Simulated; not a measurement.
## AlP under changes of volume

One of the cells (20.494 Å³/atom); the others are scaled copies at fixed shape and fractional positions:

```
P Al
1.0
     3.86348    0.00000    0.00000
    -1.93174    3.34587    0.00000
     0.00000    0.00000    6.34144
P Al
2 2
Direct
  0.66667 0.33333 0.87493
  0.33333 0.66667 0.37493
  0.66667 0.33333 0.50007
  0.33333 0.66667 0.00007
```

Measurements of this composition are mostly on another form, of space group No. 216.

```yaml
Program: an electronic-structure code
Functional: PBE
Potentials_or_basis: built-in PAW
Cutoff: "420 eV (not typed: the program's choice for these potentials)"
k_mesh: 8 × 8 × 4
Occupations: fermi-dirac, width 0.05 eV
Spin: no spin polarisation
```

```tsv
volume (Å³/atom)	energy over the lowest point (meV/atom)	pressure (GPa)	gap on the mesh (eV)	largest force (eV/Å)
19.264	?	?	?	?
19.674	20.05	5.6	1.90	0.008
20.084	8.46	3.5	1.93	0.005
20.494	1.94	1.6	1.95	0.001
20.903	0.00	-0.1	1.96	0.002
21.313	2.18	-1.6	1.98	0.006
21.723	8.10	-3.0	1.99	0.009
```

Question: What does the run at 19.264 Å³/atom give?

Answer: Energy over the lowest point 37.23 meV/atom; pressure 7.9 GPa; gap on the mesh 1.88 eV; largest force 0.012 eV/Å.

Worked out: A Birch-Murnaghan fit of order 3 (a polynomial in V^(-2/3)) to the other rows has its minimum at 20.88 Å³/atom with B0 = V·E''(V) = 83 GPa and B' = 4.2 at fixed shape and positions, which overstates the stiffness. It gives 37.26 meV/atom at 19.264 Å³/atom, against the run's 37.23, and -dE/dV = 7.9 GPa, against 7.9. A straight line through the other rows of the gap, of slope 0.882 eV per unit of ln V, extrapolates to 1.89 eV, against the run's 1.88.

Energies are extrapolated to zero smearing.

A mesh can miss the band edges.

Time and hardware: 7 timed runs behind this (PBE single point; inputs of 4 atoms) took 1.9 to 3.6 s of wall time each (median 2.2 s), on 2 threads of Intel Xeon at 2.7 GHz. Launch command: `dft run input.yaml --threads 2 --pin off --max-ram 5120MiB --backend cpu --events-out ev --progress --plain --runs-dir out`. The hosts were shared, so the times are rough. The program was a development build.
